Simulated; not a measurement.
ZrO2:

```xyz
3
Lattice="0.0000 2.5451 2.5451 2.5451 0.0000 2.5451 2.5451 2.5451 0.0000" Properties=species:S:1:pos:R:3 pbc="T T T"
Zr    0.0000    0.0000    0.0000
O     3.8176    3.8176    3.8176
O     1.2725    1.2725    1.2725
```

Measurements of this composition are mostly on another form, of space group No. 14.

* Program: an electronic-structure code
* Task: relaxation of cell and atoms
* Functional: PBEsol
* Potentials or basis: built-in PAW
* Cutoff: 420 eV (not typed: the program's choice for these potentials)
* k mesh: 9 × 9 × 9
* Occupations: fermi-dirac, width 0.05 eV
* Spin: no spin polarisation

At the start: volume 10.99 Å³/atom.

How do energy, volume and symmetry change on relaxing?

It ends after 6 steps and the volume is 10.82 Å³/atom (-1.5 %); space group Fm-3m (No. 225, to 0.05 Å).

The path:
```
step  energy change (eV)  largest force (eV/Å)  volume (Å³)
   1              0.0000                0.0000        32.97
   2             -0.0084                0.0000        32.38
   3             -0.0081                0.0000        32.48
   4             -0.0060                0.0000        32.48
   5             -0.0061                0.0000        32.47
   6             -0.0061                0.0000        32.47
```

Final structure:
```xyz
3
Lattice="0.0000 2.5320 2.5320 2.5320 0.0000 2.5320 2.5320 2.5320 0.0000" Properties=species:S:1:pos:R:3 pbc="T T T"
Zr    0.0000    0.0000    0.0000
O     3.7981    3.7981    3.7981
O     1.2660    1.2660    1.2660
```

Caveat: the plane-wave basis is chosen anew once the cell has moved, so the energies of steps on either side of that aren't comparable; the pressure holds a Pulay correction of +0.7 GPa for the finite cutoff; the PAW data sets come from PBE, with cores solved anew for the run's functional, which leaves a small shift of forces and pressure.

Run time: the PBEsol cell relaxation behind this (3 atoms in its input) needed 2.6 s of wall time on 2 threads of Intel Xeon 6975P-C (Granite Rapids), with a peak memory of 0.37 GiB. The command was `dft run input.yaml --threads 2 --pin off --max-ram 5632MiB --backend cpu --events-out ev --progress --plain --runs-dir out`. The host was shared with other jobs. The program was a development build.
